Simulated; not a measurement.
# Ga2AsP: moving one atom along a line

Aim: for Ga2AsP, map the energy as atom 1 (Ga) is pushed off its site.

Computed with an electronic-structure code (DFT r2SCAN, scalar-relativistic, plane waves, PAW, unless a step's input says otherwise).

### 1 The starting structure

Symmetry: R3m, No. 160, trigonal system. Conventional cell: a = 3.930 Å, b = 3.930 Å, c = 19.252 Å, α = 90.00°, β = 90.00°, γ = 120.00°. Ga (site symmetry 3m) is surrounded by 3 P at 2.39 Å and 1 As at 2.45 Å. Ga (site symmetry 3m) is surrounded by 1 P at 2.36 Å and 3 As at 2.42 Å. P (site symmetry 3m) is surrounded by 4 Ga at 2.36 to 2.39 Å. Around As (site symmetry 3m) lie 4 Ga at 2.42 to 2.45 Å.

Structure file:

```
CELL_PARAMETERS angstrom
1.96511 1.13456 6.41726
-1.96511 1.13456 6.41726
0.00000 -2.26911 6.41726
ATOMIC_POSITIONS crystal
Ga 0.99756 0.99756 0.99756
Ga 0.50249 0.50249 0.50249
P 0.62502 0.62502 0.62502
As 0.12493 0.12493 0.12493
```

It goes back to an entry of the Materials Project, which need not be the stable form.

No relaxation comes first: the listed cell is the starting point.

### 2 The reference cell

The reference gives a free energy of -13206.2036 eV, pressure 0.02 GPa, largest force 0.017 eV/Å and gap on the mesh 1.46 eV. It was computed beforehand with the settings of the runs below.

### 3 Next: moving one atom along a line

Atom 1 (Ga) is moved by x along the Cartesian unit vector (1.000, 0.000, 0.000); the cell and all other atoms stay fixed. Forces below are components along that vector, summed over the moved atoms. In a periodic cell its images move with it.

### 4 x = -0.450 Å

input.yaml

```yaml
crystal:
  lattice:
    - [1.965109438, 1.134556463, 6.4172648725]
    - [-1.965109438, 1.134556463, 6.4172648725]
    - [0.0, -2.2691129261, 6.4172648725]
  atoms:
    - { symbol: Ga, position: [0.88305826, 1.11205314, 0.9975557] }
    - { symbol: Ga, position: [0.50249104, 0.50249104, 0.50249104] }
    - { symbol: P, position: [0.62501978, 0.62501978, 0.62501978] }
    - { symbol: As, position: [0.12493347, 0.12493347, 0.12493347] }
basis:
  ecutwfc: 500
kpoints:
  mp_grid: { grid: [12, 12, 12] }
hamiltonian:
  xc: r2scan
scf:
  occupations: { method: gaussian, width: 0.05 }
output:
  forces: true
  stress: true
  eigenvalues: true
```

Run with:

```
> dft run input.yaml --threads 2 --pin off --max-ram 5120MiB --backend cpu --events-out ev --progress --plain --runs-dir out
```

Standard output, cut to the lines that bear on the results:

```text
Warning: RAYON_NUM_THREADS=2 ignored (pool sized by the plan → 2); use --threads N
[...]
Pseudopotentials: kind: paw
Pseudopotential: Ga, paw, valence charge 13, recommended cutoff 500 eV (meta_gga), Ga.paw
Pseudopotential: P, paw, valence charge 5, recommended cutoff 500 eV (meta_gga), P.paw
Pseudopotential: As, paw, valence charge 15, recommended cutoff 500 eV (meta_gga), As.paw
Functional definition: r2SCAN
[...]
Crystal: 4 atoms, lattice volume = 85.845 Å³
Basis set: ecut = 500 eV, 2135 PW (Γ), FFT grids on a1−a3, a2−a3, a3, exchange–correlation on 120×120×200 points (64 copies of the dense FFT grid, shifted against one another)
Bands: 28, of which v1, the nominal top of the filled ones, is band 23 counted from 1 (22 counted from 0)
Symmetry: 1 space group operations
Space group: P1 (ITA 1), of the structure as read, at distance tolerance 4.4e-5 Å
k-points: 868 of 1728 (time reversal used)
[...]
SCF iter   1: F=—  HF=-13205.218471 eV  |F-HF|=—  |Δ(HF+E_count)|=         —  Δρ=7.77e-3  dr2=2.78e-2  dr2_τ=1.48e-2  ethr=1.77e-3  ⟨swp⟩=6.2  Hψ=118475  notcnv=0
[...]
SCF iter   7: F=-13205.237149 eV  HF=-13205.237149 eV  |F-HF|=7.40e-9  |Δ(HF+E_count)|=   1.08e-6  Δρ=8.62e-6  dr2=7.50e-8  dr2_τ=1.22e-9  ethr=2.17e-10  ⟨swp⟩=9.1  Hψ=130155  notcnv=0
[...]
SCF converged after 7 iterations
Free energy (F): -13205.237149 eV
[...]
E sigma→0 (E₀):  -13205.237149 eV
Fermi energy:    8.083101 eV
[...]
--- Forces (eV/Å), atoms counted from 1 ---
  atom   1  Ga     4.53755066    -2.29239024     1.67845601
  atom   2  Ga     0.09717020    -0.05593623     0.02051612
  atom   3  P     -4.35809236     2.31941956    -1.41886614
  atom   4  As    -0.27663203     0.02892261    -0.28011405
[...]
--- Stress (GPa, compression-positive) ---
        6.744233      -5.547394       3.729035
       -5.547395       3.318533      -3.135287
        3.729035      -3.135287       1.082569
  P = ⅓ Tr σ = 3.7151 GPa (37.151 kbar)
--- Band table (eV; the first three rows and the last of 868) ---
  k-point 0: bands = ["-28.1939", "-28.1887", "-28.1815", "-28.1789", "-28.1692", "-8.3509", "-8.0979", "-8.0786", "-8.0036", "-7.9997", "-7.7035", "-7.6436", "-7.6418", "-7.5653", "-7.5505", "-5.6853", "-3.7666", "0.5965", "5.2571", "6.7476", "7.1439", "7.5379", "7.8133", "8.9796", [...]
[...]
```

Wall time 3.3 min (2 threads of Arm Neoverse V2, shared host); peak memory 2.1 GiB.

### 5 x = 0.360 Å

Edit input.yaml of step 4 so:

```diff
@@ -6,3 +6,3 @@
   atoms:
-    - { symbol: Ga, position: [0.88305826, 1.11205314, 0.9975557] }
+    - { symbol: Ga, position: [1.089153652, 0.905957748, 0.9975557] }
     - { symbol: Ga, position: [0.50249104, 0.50249104, 0.50249104] }
```

Run with:

```
> dft run input.yaml --threads 2 --pin off --max-ram 5120MiB --backend cpu --events-out ev --progress --plain --runs-dir out
```

Standard output, cut to the lines that bear on the results:

```text
[...]
SCF converged after 8 iterations
Free energy (F): -13205.597669 eV
[...]
E sigma→0 (E₀):  -13205.597669 eV
Fermi energy:    8.152082 eV
[...]
--- Forces (eV/Å), atoms counted from 1 ---
  atom   1  Ga    -3.49112099    -1.42361509     1.05267416
  atom   2  Ga    -0.08098518    -0.03657836     0.01268960
  atom   3  P      3.36166178     1.44034089    -0.87148222
  atom   4  As     0.21048355     0.01986810    -0.19388496
[...]
--- Stress (GPa, compression-positive) ---
        4.405117       4.026554      -2.759065
        4.026554       1.969848      -1.944828
       -2.759065      -1.944828       0.633277
  P = ⅓ Tr σ = 2.3361 GPa (23.361 kbar)
--- Band table (eV; the first three rows and the last of 868) ---
  k-point 0: bands = ["-28.1824", "-28.1782", "-28.1720", "-28.1677", "-28.1598", "-8.1586", "-7.9901", "-7.9654", "-7.8983", "-7.8894", "-7.6874", "-7.6292", "-7.6280", "-7.5496", "-7.5373", "-5.6848", "-3.7353", "0.5958", "5.4105", "6.6903", "7.1861", "7.5111", "7.7969", "8.9798", [...]
[...]
```

It took 3.2 min on 2 threads of Arm Neoverse V2, shared host; peak memory 2.1 GiB.

### 6 Point x = -0.270 Å

Edit input.yaml of step 5 so:

```diff
@@ -6,3 +6,3 @@
   atoms:
-    - { symbol: Ga, position: [1.089153652, 0.905957748, 0.9975557] }
+    - { symbol: Ga, position: [0.928857236, 1.066254164, 0.9975557] }
     - { symbol: Ga, position: [0.50249104, 0.50249104, 0.50249104] }
```

Run with:

```
> dft run input.yaml --threads 2 --pin off --max-ram 5120MiB --backend cpu --events-out ev --progress --plain --runs-dir out
```

Standard output, cut to the lines that bear on the results:

```text
Warning: RAYON_NUM_THREADS=2 ignored (pool sized by the plan → 2); use --threads N
[...]
[... 5 set-up lines as earlier in the session ...]
[...]
Crystal: 4 atoms, lattice volume = 85.845 Å³
Basis set: ecut = 500 eV, 2135 PW (Γ), FFT grids on a1−a3, a2−a3, a3, exchange–correlation on 120×120×200 points (64 copies of the dense FFT grid, shifted against one another)
Bands: 28, of which v1, the nominal top of the filled ones, is band 23 counted from 1 (22 counted from 0)
[... 2 set-up lines as earlier in the session ...]
k-points: 868 of 1728 (time reversal used)
[...]
SCF iter   1: F=—  HF=-13205.852585 eV  |F-HF|=—  |Δ(HF+E_count)|=         —  Δρ=8.40e-3  dr2=3.41e-2  dr2_τ=1.22e-2  ethr=1.77e-3  ⟨swp⟩=6.3  Hψ=110172  notcnv=0
[...]
SCF iter   7: F=-13205.868318 eV  HF=-13205.868318 eV  |F-HF|=3.78e-8  |Δ(HF+E_count)|=   1.00e-6  Δρ=8.30e-6  dr2=7.77e-8  dr2_τ=1.47e-9  ethr=2.17e-10  ⟨swp⟩=5.1  Hψ=126285  notcnv=0
[...]
SCF converged after 7 iterations
Free energy (F): -13205.868318 eV
[...]
E sigma→0 (E₀):  -13205.868318 eV
Fermi energy:    8.202767 eV
[...]
--- Forces (eV/Å), atoms counted from 1 ---
  atom   1  Ga     2.53668783    -0.78177656     0.58639691
  atom   2  Ga     0.06274796    -0.02089351     0.00404165
  atom   3  P     -2.44838018     0.79091202    -0.47006328
  atom   4  As    -0.15107027     0.01176557    -0.12037148
[...]
--- Stress (GPa, compression-positive) ---
        2.511259      -2.780297       1.939860
       -2.780297       1.039851      -1.067360
        1.939860      -1.067360       0.351833
  P = ⅓ Tr σ = 1.3010 GPa (13.010 kbar)
--- Band table (eV; the first three rows and the last of 868) ---
[... band rows left out ...]
[...]
```

It took 3.2 min on 2 threads of Arm Neoverse V2, shared host; peak memory 2.1 GiB.

### 7 At x = 0.180 Å

Edit input.yaml of step 6 so:

```diff
@@ -6,3 +6,3 @@
   atoms:
-    - { symbol: Ga, position: [0.928857236, 1.066254164, 0.9975557] }
+    - { symbol: Ga, position: [1.043354676, 0.951756724, 0.9975557] }
     - { symbol: Ga, position: [0.50249104, 0.50249104, 0.50249104] }
```

Run with:

```
> dft run input.yaml --threads 2 --pin off --max-ram 5120MiB --backend cpu --events-out ev --progress --plain --runs-dir out
```

Standard output, cut to the lines that bear on the results:

```text
Warning: RAYON_NUM_THREADS=2 ignored (pool sized by the plan → 2); use --threads N
[...]
[... 5 set-up lines as earlier in the session ...]
[...]
Crystal: 4 atoms, lattice volume = 85.845 Å³
Basis set: ecut = 500 eV, 2135 PW (Γ), FFT grids on a1−a3, a2−a3, a3, exchange–correlation on 120×120×200 points (64 copies of the dense FFT grid, shifted against one another)
Bands: 28, of which v1, the nominal top of the filled ones, is band 23 counted from 1 (22 counted from 0)
[... 2 set-up lines as earlier in the session ...]
k-points: 868 of 1728 (time reversal used)
[...]
SCF iter   1: F=—  HF=-13206.040714 eV  |F-HF|=—  |Δ(HF+E_count)|=         —  Δρ=8.43e-3  dr2=3.54e-2  dr2_τ=1.17e-2  ethr=1.77e-3  ⟨swp⟩=6.3  Hψ=109848  notcnv=0
[...]
SCF iter   7: F=-13206.056366 eV  HF=-13206.056366 eV  |F-HF|=8.58e-9  |Δ(HF+E_count)|=   9.94e-7  Δρ=6.79e-6  dr2=5.82e-8  dr2_τ=1.37e-9  ethr=2.17e-10  ⟨swp⟩=5.1  Hψ=116849  notcnv=0
[...]
SCF converged after 7 iterations
Free energy (F): -13206.056366 eV
[...]
E sigma→0 (E₀):  -13206.056366 eV
Fermi energy:    8.238529 eV
[...]
--- Forces (eV/Å), atoms counted from 1 ---
  atom   1  Ga    -1.65180456    -0.34142105     0.26403515
  atom   2  Ga    -0.04283762    -0.00938049    -0.00347258
  atom   3  P      1.59735346     0.34539071    -0.19633562
  atom   4  As     0.09730552     0.00541559    -0.06422345
[...]
--- Stress (GPa, compression-positive) ---
        1.123076       1.739293      -1.232001
        1.739293       0.437891      -0.466006
       -1.232001      -0.466006       0.187489
  P = ⅓ Tr σ = 0.5828 GPa (5.828 kbar)
--- Band table (eV; the first three rows and the last of 868) ---
[... band rows left out ...]
[...]
```

It took 2.9 min on 2 threads of Arm Neoverse V2, shared host; peak memory 2.1 GiB.

### 8 At x = -0.090 Å

Edit input.yaml of step 7 so:

```diff
@@ -6,3 +6,3 @@
   atoms:
-    - { symbol: Ga, position: [1.043354676, 0.951756724, 0.9975557] }
+    - { symbol: Ga, position: [0.974656212, 1.020455188, 0.9975557] }
     - { symbol: Ga, position: [0.50249104, 0.50249104, 0.50249104] }
```

Run with:

```
> dft run input.yaml --threads 2 --pin off --max-ram 5120MiB --backend cpu --events-out ev --progress --plain --runs-dir out
```

Standard output, cut to the lines that bear on the results:

```text
[...]
SCF converged after 7 iterations
Free energy (F): -13206.167061 eV
[...]
E sigma→0 (E₀):  -13206.167061 eV
Fermi energy:    8.263249 eV
[...]
--- Forces (eV/Å), atoms counted from 1 ---
  atom   1  Ga     0.81396922    -0.08445004     0.07488151
  atom   2  Ga     0.02173226    -0.00235853    -0.00854396
  atom   3  P     -0.78811701     0.08542826    -0.03729918
  atom   4  As    -0.04759500     0.00138215    -0.02903358
[...]
--- Stress (GPa, compression-positive) ---
        0.277177      -0.835271       0.597661
       -0.835271       0.101275      -0.115252
        0.597661      -0.115252       0.103604
  P = ⅓ Tr σ = 0.1607 GPa (1.607 kbar)
--- Band table (eV; the first three rows and the last of 868) ---
  k-point 0: bands = ["-28.1609", "-28.1588", "-28.1569", "-28.1463", "-28.1442", "-7.8459", "-7.7840", "-7.7692", "-7.6949", "-7.6904", "-7.6571", "-7.6028", "-7.6025", "-7.5199", "-7.5167", "-5.6860", "-3.6770", "0.5962", "5.9688", "6.3314", "7.3639", "7.4725", "7.5780", "8.9657", [...]
[...]
```

It took 3 min on 2 threads of Arm Neoverse V2, shared host; peak memory 2.1 GiB.

### 9 Point x = 0.405 Å

Edit input.yaml of step 8 so:

```diff
@@ -6,3 +6,3 @@
   atoms:
-    - { symbol: Ga, position: [0.974656212, 1.020455188, 0.9975557] }
+    - { symbol: Ga, position: [1.100603396, 0.894508004, 0.9975557] }
     - { symbol: Ga, position: [0.50249104, 0.50249104, 0.50249104] }
@@ -22 +22,5 @@
   eigenvalues: true
+  write_density: true
+  write_potential: true
+  elf: true
+  volumetric_format: npy
```

Run with:

```
> dft run input.yaml --threads 2 --pin off --max-ram 5120MiB --backend cpu --events-out ev --progress --plain --runs-dir out
```

Standard output:

```text
Warning: RAYON_NUM_THREADS=2 ignored (pool sized by the plan → 2); use --threads N
basis.fft_grid_basis auto: the FFT boxes are laid along the combinations [[1, -1, 0], [0, 1, 0], [0, -1, 1]] of the cell's own vectors, 3.930, 6.807 and 3.930 Å long. The dense box has 30×50×30 points. Along the cell's own vectors, as sized, it would have 50×50×50, 2.78 times as many. basis.fft_grid_basis: typed keeps the cell's own vectors: state it where this run's energies or levels are differenced outside the engine with another run's, or held beside a run that keeps those vectors. Those combinations have planes normal to reciprocal vector 3, as the cell's own vectors have. Each planar average written beside output.write_density, output.write_potential has a row for each plane of the box: 30. The volumetric files lie along those combinations, not along the cell's own vectors: a cube or XSF file states them, and fields.json those of NumPy files.
Engine: dft, aarch64-unknown-linux-gnu
[... 5 set-up lines as earlier in the session ...]
  parameter k0 = 0.174
  parameter k1 = 0.065
  parameter a1 = 4.9479
  exchange = r2scan_x(k0 = k0, k1 = k1, a1 = a1)
  correlation = r2scan_c
Crystal: 4 atoms, lattice volume = 85.845 Å³
Basis set: ecut = 500 eV, 2135 PW (Γ), FFT grids on a1−a2, a2, −a2+a3, exchange–correlation on 120×200×120 points (64 copies of the dense FFT grid, shifted against one another)
Bands: 28, of which v1, the nominal top of the filled ones, is band 23 counted from 1 (22 counted from 0)
[... 2 set-up lines as earlier in the session ...]
k-points: 868 of 1728 (time reversal used)
Non-local potential: Ga, projectors of the file, l = 0: 2, l = 1: 2, l = 2: 3, l = 3: 1
Non-local potential: P, projectors of the file, l = 0: 2, l = 1: 2, l = 2: 2
Non-local potential: As, projectors of the file, l = 0: 2, l = 1: 2, l = 2: 3, l = 3: 1
PAW form: soft (Blöchl's): semilocal exchange-correlation on the pseudo side does not see the compensation charge
PAW frozen core: Ga, regenerated for the run's functional (the file was generated under x = pbe(κ = 0.804, μ = 0.2195149727645171), c = pbe(β = 0.06672455060314922))
PAW frozen core: P, regenerated for the run's functional (the file was generated under x = pbe(κ = 0.804, μ = 0.2195149727645171), c = pbe(β = 0.06672455060314922))
PAW frozen core: As, regenerated for the run's functional (the file was generated under x = pbe(κ = 0.804, μ = 0.2195149727645171), c = pbe(β = 0.06672455060314922))
PAW one-centre angular grid: Ga, 590 points (default); XC on 160 Gauss nodes
PAW one-centre angular grid: P, 302 points (default); XC on 160 Gauss nodes
PAW one-centre angular grid: As, 590 points (default); XC on 160 Gauss nodes
Initial density: superposition of atomic densities (neutral atoms: chi_scale 0, normalization atom), corrected by the library's trained network
Initial wavefunctions: pseudopotential atomic-orbital guess
Functional: x = r2scan, c = r2scan; τ floored in thin density (d = 2e-4 eV/Å³)
SCF iter   1: F=—  HF=-13205.413224 eV  |F-HF|=—  |Δ(HF+E_count)|=         —  Δρ=8.37e-3  dr2=3.21e-2  dr2_τ=1.39e-2  ethr=1.77e-3  ⟨swp⟩=6.3  Hψ=111013  notcnv=0
preconditioner: auto → Resta (q_TF=auto, 2.459 Å⁻¹)  ε∞=3.5  [insulator: Δε(μ)=0.582 eV  Ē_g=15.096 eV  σ=0.050 eV  W_gap=1.00  n_scr=22 (ndim 8)  ℏωp=24.0 eV  f_vac=0.035  D(μ)=0.00/eV (n_scr^D=0)  ε∞_Penn≈3.5]
SCF iter   2: F=—  HF=-13205.429792 eV  |F-HF|=—  |Δ(HF+E_count)|=   1.66e-2  Δρ=2.07e-3  dr2=2.91e-3  dr2_τ=1.55e-4  ethr=6.98e-5  ⟨swp⟩=2.7  Hψ=55978  notcnv=0  defer=868
SCF iter   3: F=—  HF=-13205.428979 eV  |F-HF|=—  |Δ(HF+E_count)|=   8.13e-4  Δρ=1.85e-3  dr2=1.44e-3  dr2_τ=1.78e-5  ethr=6.32e-6  ⟨swp⟩=2.0  Hψ=39181  notcnv=0  defer=868
SCF iter   4: F=—  HF=-13205.429178 eV  |F-HF|=—  |Δ(HF+E_count)|=   2.00e-4  Δρ=3.32e-4  dr2=8.27e-5  dr2_τ=1.67e-6  ethr=3.14e-6  ⟨swp⟩=2.4  Hψ=43225  notcnv=0  defer=868
SCF iter   5: F=—  HF=-13205.429171 eV  |F-HF|=—  |Δ(HF+E_count)|=   7.05e-6  Δρ=9.76e-5  dr2=8.05e-6  dr2_τ=2.45e-7  ethr=1.80e-7  ⟨swp⟩=2.0  Hψ=43400  notcnv=0  defer=868
SCF iter   6: F=—  HF=-13205.429175 eV  |F-HF|=—  |Δ(HF+E_count)|=   3.48e-6  Δρ=3.87e-5  dr2=1.78e-6  dr2_τ=4.37e-8  ethr=1.75e-8  ⟨swp⟩=2.0  Hψ=43370  notcnv=0  defer=868
SCF iter   7: F=—  HF=-13205.429176 eV  |F-HF|=—  |Δ(HF+E_count)|=   1.04e-6  Δρ=1.21e-5  dr2=1.46e-7  dr2_τ=1.83e-9  ethr=3.87e-9  ⟨swp⟩=2.0  Hψ=39062  notcnv=0  defer=868
```

Run time: 3.4 min. Hardware: 2 threads of Arm Neoverse V2, shared host.

It was stopped at the time limit.

### 10 Results of the scan

The scan, with free energies counted from the undisturbed cell:

| x (Å) | ΔE (meV/cell) | force on the moved atoms (eV/Å) | pressure (GPa) | gap on the mesh (eV) |
| --- | --- | --- | --- | --- |
| -0.450 | 966.5 | 4.538 | 3.7 | 0.54 |
| -0.270 | 335.3 | 2.537 | 1.3 | 0.92 |
| -0.090 | 36.5 | 0.814 | 0.2 | 1.37 |
| 0.000 | 0.0 | 0.000 | 0.0 | 1.46 |
| 0.180 | 147.2 | -1.652 | 0.6 | 1.15 |
| 0.360 | 605.9 | -3.491 | 2.3 | 0.71 |

Not run, since symmetry makes them alike: 0.450 repeats -0.450, -0.360 repeats 0.360, 0.270 repeats -0.270, -0.180 repeats 0.180, 0.090 repeats -0.090. Energy, pressure and gap are the same there.

### 11 Outcome

| quantity | value |
| --- | --- |
| force constant along x, from the points at -0.090, 0 and 0.180 Å | 9.09 eV/Å² |

What this shows: The restoring force grows by 9.09 eV/Å per Å near the site; for the mass of Ga against a rigid frame that is a vibration of about 188 cm⁻¹. The step of 0.18 Å is wide, so anharmonic terms mix in. The undisturbed cell stays the lowest of the sampled points. The gap on the mesh stays between 0.54 and 1.46 eV.
